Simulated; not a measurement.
NbC (Niobocarbide): the effect of functional

Crystal: NbC (Niobocarbide).

```
Nb C
1.0
     0.00000    2.23455    2.23455
     2.23455    0.00000    2.23455
     2.23455    2.23455    0.00000
Nb C
1 1
Direct
  0.00000 0.00000 0.00000
  0.50000 0.50000 0.50000
```

Alike in all runs:

- Program: an electronic-structure code
- Task: band structure
- Potentials or basis: all-electron LAPW, scalar-relativistic
- Basis error allowed: 0.001 eV/atom
- k mesh: 10 × 10 × 10
- Occupations: fermi-dirac, width 0.05 eV
- Spin: no spin polarisation

Question: One run gave: pressure 5.9 GPa. Which functional did it use?
A. BLYP
B. RPBE
C. PBEsol
D. revPBE
E. PBE

Answer: D.

```tsv
functional	cutoff	pressure (GPa)
LDA	288 eV (chosen from the basis error)	-9.0
PBE	288 eV (chosen from the basis error)	3.2
PBEsol	288 eV (chosen from the basis error)	-4.2
RPBE	288 eV (chosen from the basis error)	6.9
revPBE	288 eV (chosen from the basis error)	5.9
BLYP	289 eV (chosen from the basis error)	13.9
```

Run times: 6 timed runs behind this (inputs of 2 atoms) needed 12 to 14 s of wall time each (median 12 s), on one thread of Arm Neoverse V1. For example: LDA band structure, 12 s; BLYP band structure, 14 s. Each time covers all that its run computed. The hosts were shared, and the program was a development build.
